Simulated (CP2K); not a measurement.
Runs of CP2K 2026.2 on Al2Au. It takes space group Fm-3m (No. 225, cubic). Conventional cell: a = 6.000 Å, b = 6.000 Å, c = 6.000 Å, α = 90.00°, β = 90.00°, γ = 90.00°. Au (site symmetry m-3m) has 8 Al at 2.60 Å as nearest neighbours. Al (site symmetry -43m) is surrounded by 4 Au at 2.60 Å. 

```csv
level,gap on the mesh (eV),pressure (GPa),relaxed volume (Å³/atom)
HLE16,none,-0.1,16.08
PBE,none,0.0,(a)
PBEsol,none,0.0,18.49
LDA,none,0.0,18.42
```

Alike in all rows: task relaxation of cell and atoms; potentials or basis POTENTIAL_UZH Au GTH-PBE-q11, Al GTH-PBE-q3; TZVP-MOLOPT-PBE-GTH basis; no spin polarisation; cell relaxed; k mesh 6 × 6 × 6; smearing fermi-dirac 0.05 eV.

Problem. Estimate the missing entries.

Solution. (a) 18.79.

Caveats: with these potentials and basis sets, volumes of gold and of layered tellurides can stand 1.5 % and more from those of plane-wave programs; the basis of atomic orbitals isn't converged, which shifts pressures, moduli and gaps; the run breaks the cell's symmetry a little; the potentials were made for another functional, which shifts forces and pressure (some runs); the potentials were made for a functional far from this one (some runs).

A k mesh can miss the band edges, and the runs leave out spin-orbit coupling on Au.

A gap of «none» marks a metal or a gap under the smearing width.

Wall-clock times with 3 atoms in the input: LDA cell relaxation, 5.4 min; PBEsol cell relaxation, 5.8 min; PBE cell relaxation, 6 min; HLE16 cell relaxation, 11 min. They ran on one thread of Arm Neoverse V1. Launch command: `OMP_NUM_THREADS=1 cp2k.psmp -i al2au_vcrelax.inp -o al2au_vcrelax.out`. The times give a sense of scale, and aren't a controlled comparison. The hosts were shared, so the times are rough.
